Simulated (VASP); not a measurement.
Write an ASE script for VASP 6.6.1 that does the following.

```yaml
Task: single point
Functional: PBEsol
Potentials_or_basis: VASP PAW PBE potentials, release 64 (Ce_GW, O_GW)
Cutoff: 550 eV
k_mesh: 9 × 9 × 9
Occupations: gaussian, width 0.02 eV
Spin: collinear spin, ferromagnetic start
Starting_moments: "[1.0, 0.0, 0.0] μB"
Further_INCAR_settings: ALGO = Normal; EDIFF = 1.00e-06
```

The structure of CeO2 lies in CeO2.cif:

```cif
data_CeO2
_cell_length_a 5.40730000
_cell_length_b 5.40730000
_cell_length_c 5.40730000
_cell_angle_alpha 90.00000000
_cell_angle_beta 90.00000000
_cell_angle_gamma 90.00000000
_space_group_name_H-M_alt 'Fm-3m'
_space_group_name_Hall '-F 4 2 3'
_space_group_IT_number 225
loop_
_space_group_symop_operation_xyz
'x,y,z'
'-x,-y,-z'
'-y,x,z'
'y,-x,-z'
'-x,-y,z'
'x,y,-z'
'y,-x,z'
'-y,x,-z'
'x,-y,-z'
'-x,y,z'
'-y,-x,-z'
'y,x,z'
'-x,y,-z'
'x,-y,z'
'y,x,-z'
'-y,-x,z'
'z,x,y'
'-z,-x,-y'
'z,-y,x'
'-z,y,-x'
'z,-x,-y'
'-z,x,y'
'z,y,-x'
'-z,-y,x'
'-z,x,-y'
'z,-x,y'
'-z,-y,-x'
'z,y,x'
'-z,-x,y'
'z,x,-y'
'-z,y,x'
'z,-y,-x'
'y,z,x'
'-y,-z,-x'
'x,z,-y'
'-x,-z,y'
'-y,z,-x'
'y,-z,x'
'-x,z,y'
'x,-z,-y'
'-y,-z,x'
'y,z,-x'
'-x,-z,-y'
'x,z,y'
'y,-z,-x'
'-y,z,x'
'x,-z,y'
'-x,z,-y'
'x,y+1/2,z+1/2'
'-x,-y+1/2,-z+1/2'
'-y,x+1/2,z+1/2'
'y,-x+1/2,-z+1/2'
'-x,-y+1/2,z+1/2'
'x,y+1/2,-z+1/2'
'y,-x+1/2,z+1/2'
'-y,x+1/2,-z+1/2'
'x,-y+1/2,-z+1/2'
'-x,y+1/2,z+1/2'
'-y,-x+1/2,-z+1/2'
'y,x+1/2,z+1/2'
'-x,y+1/2,-z+1/2'
'x,-y+1/2,z+1/2'
'y,x+1/2,-z+1/2'
'-y,-x+1/2,z+1/2'
'z,x+1/2,y+1/2'
'-z,-x+1/2,-y+1/2'
'z,-y+1/2,x+1/2'
'-z,y+1/2,-x+1/2'
'z,-x+1/2,-y+1/2'
'-z,x+1/2,y+1/2'
'z,y+1/2,-x+1/2'
'-z,-y+1/2,x+1/2'
'-z,x+1/2,-y+1/2'
'z,-x+1/2,y+1/2'
'-z,-y+1/2,-x+1/2'
'z,y+1/2,x+1/2'
'-z,-x+1/2,y+1/2'
'z,x+1/2,-y+1/2'
'-z,y+1/2,x+1/2'
'z,-y+1/2,-x+1/2'
'y,z+1/2,x+1/2'
'-y,-z+1/2,-x+1/2'
'x,z+1/2,-y+1/2'
'-x,-z+1/2,y+1/2'
'-y,z+1/2,-x+1/2'
'y,-z+1/2,x+1/2'
'-x,z+1/2,y+1/2'
'x,-z+1/2,-y+1/2'
'-y,-z+1/2,x+1/2'
'y,z+1/2,-x+1/2'
'-x,-z+1/2,-y+1/2'
'x,z+1/2,y+1/2'
'y,-z+1/2,-x+1/2'
'-y,z+1/2,x+1/2'
'x,-z+1/2,y+1/2'
'-x,z+1/2,-y+1/2'
'x+1/2,y,z+1/2'
'-x+1/2,-y,-z+1/2'
'-y+1/2,x,z+1/2'
'y+1/2,-x,-z+1/2'
'-x+1/2,-y,z+1/2'
'x+1/2,y,-z+1/2'
'y+1/2,-x,z+1/2'
'-y+1/2,x,-z+1/2'
'x+1/2,-y,-z+1/2'
'-x+1/2,y,z+1/2'
'-y+1/2,-x,-z+1/2'
'y+1/2,x,z+1/2'
'-x+1/2,y,-z+1/2'
'x+1/2,-y,z+1/2'
'y+1/2,x,-z+1/2'
'-y+1/2,-x,z+1/2'
'z+1/2,x,y+1/2'
'-z+1/2,-x,-y+1/2'
'z+1/2,-y,x+1/2'
'-z+1/2,y,-x+1/2'
'z+1/2,-x,-y+1/2'
'-z+1/2,x,y+1/2'
'z+1/2,y,-x+1/2'
'-z+1/2,-y,x+1/2'
'-z+1/2,x,-y+1/2'
'z+1/2,-x,y+1/2'
'-z+1/2,-y,-x+1/2'
'z+1/2,y,x+1/2'
'-z+1/2,-x,y+1/2'
'z+1/2,x,-y+1/2'
'-z+1/2,y,x+1/2'
'z+1/2,-y,-x+1/2'
'y+1/2,z,x+1/2'
'-y+1/2,-z,-x+1/2'
'x+1/2,z,-y+1/2'
'-x+1/2,-z,y+1/2'
'-y+1/2,z,-x+1/2'
'y+1/2,-z,x+1/2'
'-x+1/2,z,y+1/2'
'x+1/2,-z,-y+1/2'
'-y+1/2,-z,x+1/2'
'y+1/2,z,-x+1/2'
'-x+1/2,-z,-y+1/2'
'x+1/2,z,y+1/2'
'y+1/2,-z,-x+1/2'
'-y+1/2,z,x+1/2'
'x+1/2,-z,y+1/2'
'-x+1/2,z,-y+1/2'
'x+1/2,y+1/2,z'
'-x+1/2,-y+1/2,-z'
'-y+1/2,x+1/2,z'
'y+1/2,-x+1/2,-z'
'-x+1/2,-y+1/2,z'
'x+1/2,y+1/2,-z'
'y+1/2,-x+1/2,z'
'-y+1/2,x+1/2,-z'
'x+1/2,-y+1/2,-z'
'-x+1/2,y+1/2,z'
'-y+1/2,-x+1/2,-z'
'y+1/2,x+1/2,z'
'-x+1/2,y+1/2,-z'
'x+1/2,-y+1/2,z'
'y+1/2,x+1/2,-z'
'-y+1/2,-x+1/2,z'
'z+1/2,x+1/2,y'
'-z+1/2,-x+1/2,-y'
'z+1/2,-y+1/2,x'
'-z+1/2,y+1/2,-x'
'z+1/2,-x+1/2,-y'
'-z+1/2,x+1/2,y'
'z+1/2,y+1/2,-x'
'-z+1/2,-y+1/2,x'
'-z+1/2,x+1/2,-y'
'z+1/2,-x+1/2,y'
'-z+1/2,-y+1/2,-x'
'z+1/2,y+1/2,x'
'-z+1/2,-x+1/2,y'
'z+1/2,x+1/2,-y'
'-z+1/2,y+1/2,x'
'z+1/2,-y+1/2,-x'
'y+1/2,z+1/2,x'
'-y+1/2,-z+1/2,-x'
'x+1/2,z+1/2,-y'
'-x+1/2,-z+1/2,y'
'-y+1/2,z+1/2,-x'
'y+1/2,-z+1/2,x'
'-x+1/2,z+1/2,y'
'x+1/2,-z+1/2,-y'
'-y+1/2,-z+1/2,x'
'y+1/2,z+1/2,-x'
'-x+1/2,-z+1/2,-y'
'x+1/2,z+1/2,y'
'y+1/2,-z+1/2,-x'
'-y+1/2,z+1/2,x'
'x+1/2,-z+1/2,y'
'-x+1/2,z+1/2,-y'
loop_
_atom_site_label
_atom_site_type_symbol
_atom_site_symmetry_multiplicity
_atom_site_Wyckoff_symbol
_atom_site_fract_x
_atom_site_fract_y
_atom_site_fract_z
_atom_site_occupancy
Ce1 Ce 4 a 0.0000000000 0.0000000000 0.0000000000 1
O1 O 8 c 0.2500000000 0.2500000000 0.7500000000 1
```

One way to write it, as run:

run.py

```python
from ase.calculators.vasp import Vasp
from ase.dft.bandgap import bandgap
from ase.io import read

atoms = read('CeO2.cif', primitive_cell=True, subtrans_included=False)
atoms.set_initial_magnetic_moments([1.0, 0.0, 0.0])
calc = Vasp(
    directory='calc',
    xc='pbesol',
    pp='PBE',
    setups='gw',
    prec='Accurate',
    encut=550,
    ediff=1e-06,
    ismear=0,
    sigma=0.02,
    lreal=False,
    lasph=True,
    nelm=100,
    algo='Normal',
    isif=2,
    lwave=False,
    lcharg=False,
    ispin=2,
    lorbit=11,
    lmaxmix=6,
    kpts=[9, 9, 9],
    gamma=True,
)
atoms.calc = calc

print('energy (eV):', atoms.get_potential_energy())
print('free energy (eV):', atoms.get_potential_energy(force_consistent=True))
print('forces (eV/A):')
print(atoms.get_forces())
print('stress (eV/A^3, Voigt):', atoms.get_stress())
print('Fermi level (eV):', calc.get_fermi_level())
print('moment (muB):', atoms.get_magnetic_moment())
print('site moments (muB):', atoms.get_magnetic_moments())
gap, top, bottom = bandgap(calc)
print('band gap (eV):', gap, 'from (spin, k, band)', top, 'to', bottom)
```

Potentials or basis: VASP PAW PBE potentials, release 64 (Ce_GW, O_GW).

Run with:

```bash
$ python run.py
```

It gave:

```yaml
Pressure: -1.2 GPa
Band_gap_on_the_k_mesh: 2.02 eV, indirect (least direct gap 2.08 eV)
Net_moment: 0.00 μB per cell
Valence_electrons_inside_the_program's_atomic_spheres: Ce 9.04; O 4.92
```

Caveat: the magnetic or orbital state may not be the lowest; the PAW data sets were made with another functional, which shifts forces and pressure a little; spin-orbit coupling is left out, which moves the levels of the heavy elements; an odd mesh through Γ misses points on the zone boundary, where band edges often lie; without U or exact exchange the f levels are misplaced, which can shift volumes.

Run time: 92 s on 1 thread of Intel(R) Xeon(R) Platinum 8559C (Emerald Rapids), with other jobs on the host, peak memory 0.22 GiB.
